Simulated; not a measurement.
# Varying the input for Ca2NCl

The reference input for the program (plane-wave DFT with PAW):

```yaml
crystal:
  lattice:
    - [1.828916509, 1.0559254388, 6.5754417742]
    - [-1.828916509, 1.0559254388, 6.5754417742]
    - [0.0, -2.1118508776, 6.5754417742]
  atoms:
    - { symbol: Ca, position: [0.77112642, 0.77112642, 0.77112642] }
    - { symbol: Ca, position: [0.22887358, 0.22887358, 0.22887358] }
    - { symbol: "N", position: [0.5, 0.5, 0.5] }
    - { symbol: Cl, position: [0.0, 0.0, 0.0] }
basis:
  ecutwfc: 420
kpoints:
  mp_grid: { grid: [6, 6, 6] }
hamiltonian:
  xc: pbe
scf:
  occupations: { method: gaussian, width: 0.1 }
output:
  forces: true
  stress: true
  eigenvalues: true
```

Command:

```bash
dft run input.yaml --threads 1 --pin off --max-ram 1331MiB --backend cpu --events-out ev --progress --plain --runs-dir out
```

The run converges in 6 SCF iterations on 32 irreducible k-points: pressure 0.79 GPa, largest force 0.053 eV/Å, gap on the sampled k-points 2.34 eV.

Settings here are deliberately varied, not converged. Each trial's input is given as a difference from the reference's; energies are extrapolated to zero smearing where there is one, and pressure is positive in compression.

Trial 1:

```diff
 hamiltonian:
-  xc: pbe
+  xc: lda
 scf:
+  n_extra_bands: 3
+  mixing: { beta: 0.22 }
+  initial_density: { chi_scale: 0, normalization: atom }
+  max_iter: 83
```

The run converges in 9 SCF iterations on 32 irreducible k-points: pressure -4.91 GPa, largest force 0.169 eV/Å, gap on the sampled k-points 2.22 eV.

Trial 2:

```diff
 kpoints:
-  mp_grid: { grid: [6, 6, 6] }
+  mp_grid: { grid: [3, 3, 3], shift: [0.25, 0.25, 0.25] }
 hamiltonian:
+  hubbard: { sites: [{ species: "N", l: p, u_eff: 7.0 }] }
```

The run converges in 10 SCF iterations on 10 irreducible k-points: pressure -1.07 GPa, largest force 0.498 eV/Å, gap on the sampled k-points 3.94 eV. Under a U the state reached may not be the lowest.

Trial 3:

```diff
 crystal:
   atoms:
-    - { symbol: Ca, position: [0.22887358, 0.22887358, 0.22887358] }
+    - { symbol: Ca, position: [0.22887358, 0.22887358, 0.22887358], spin: 0.5 }
 basis:
-  ecutwfc: 420
+  ecutwfc: 500
 kpoints:
-  mp_grid: { grid: [6, 6, 6] }
+  mp_grid: { grid: [3, 3, 3] }
 hamiltonian:
-  xc: pbe
+  xc: r2scan
+  dispersion: d2
 scf:
+  lower_state_search: "off"
+  max_iter: 57
 output:
+  populations: true
+magnetization:
+  spin_polarized: true
+  magnetic_field: 1
```

The program refuses the input:

```text
Error: YAML parse error: error: line 17 column 15: hamiltonian.dispersion: `d2` is not `none`, `rvv10`, `d3bj`, `d3bjatm`, `d4` or a map `{method: …, s8: …, a1: …, a2_bohr: …}` (numbers without units, a2 in bohr) or `{method: …, functional: …}`
```

Trial 4:

```diff
 crystal:
+  symmetry: { detect: false }
 kpoints:
-  mp_grid: { grid: [6, 6, 6] }
+  mp_grid: { kspacing: 1.2 }
```

The run converges in 7 SCF iterations on 8 irreducible k-points: energy 82.2 meV per atom above the reference, pressure 1.14 GPa, largest force 0.199 eV/Å, gap on the sampled k-points 2.32 eV.

Trial 5:

```diff
 basis:
-  ecutwfc: 420
+  ecutwfc: 160
 kpoints:
-  mp_grid: { grid: [6, 6, 6] }
+  mp_grid: { grid: [3, 6, 2] }
 hamiltonian:
+  hubbard:
+    sites: [{ species: "N", l: p, u_eff: 5.8 }]
+    projectors: ortho-atomic
 scf:
+  mixing: { ndim: 6 }
+  initial_density: { chi_scale: 0, normalization: atom }
+  algorithm: direct_min
+  max_iter: 93
```

The run converges in 8 SCF iterations on 20 irreducible k-points: pressure -2.67 GPa (unreliable at so low a cutoff), largest force 1.123 eV/Å (unreliable too), gap on the sampled k-points 3.19 eV. It warns that the cutoff lies under the recommended one, 420 eV for these potentials; that the mesh lowers the symmetry.

Trial 6:

```diff
 kpoints:
-  mp_grid: { grid: [6, 6, 6] }
+  mp_grid: { grid: [3, 3, 3] }
 scf:
+  max_iter: 30
+  convergence: { dr2_threshold: "1e-9 eV" }
+relax:
+  adjacent_minimum: "off"
+  cell: { p_target: -80 }
+  max_steps: 6
```

It warns that the SCF threshold is loose for the stress. The run stops unconverged after 60 SCF iterations:

```text
Error: variable-cell relaxation did not converge after 6 steps: max|allowed force component| = 7.25e-1 eV/Å (threshold 1.0e-2), largest principal stress residual = 6.66e1 GPa on the free part of the cell (threshold 5.0e-2). Raise `relax.max_steps` over both its present limit and 6 …
```

Next try, with these keys changed back:

```diff
-relax:
-  adjacent_minimum: "off"
-  cell: { p_target: -80 }
-  max_steps: 6
```

The run converges in 8 SCF iterations on 6 irreducible k-points: energy 9.97 meV per atom above the reference, pressure 0.90 GPa, largest force 0.080 eV/Å, gap on the sampled k-points 2.69 eV. It warns that the SCF threshold is loose for the stress.

Run times: 7 of the runs behind this (inputs of 4 atoms; 1 unconverged or failed) lasted 2.1 to 14 s of wall time each (median 5.2 s), on one thread (processor not recorded). Among them: PBE single point (3 runs), 2.1 to 5.2 s each; PBE+U single point (2 runs), 4.5 to 6 s each; LDA single point, 7.5 s. The times give a sense of scale, and aren't a controlled comparison. The program was a development build.
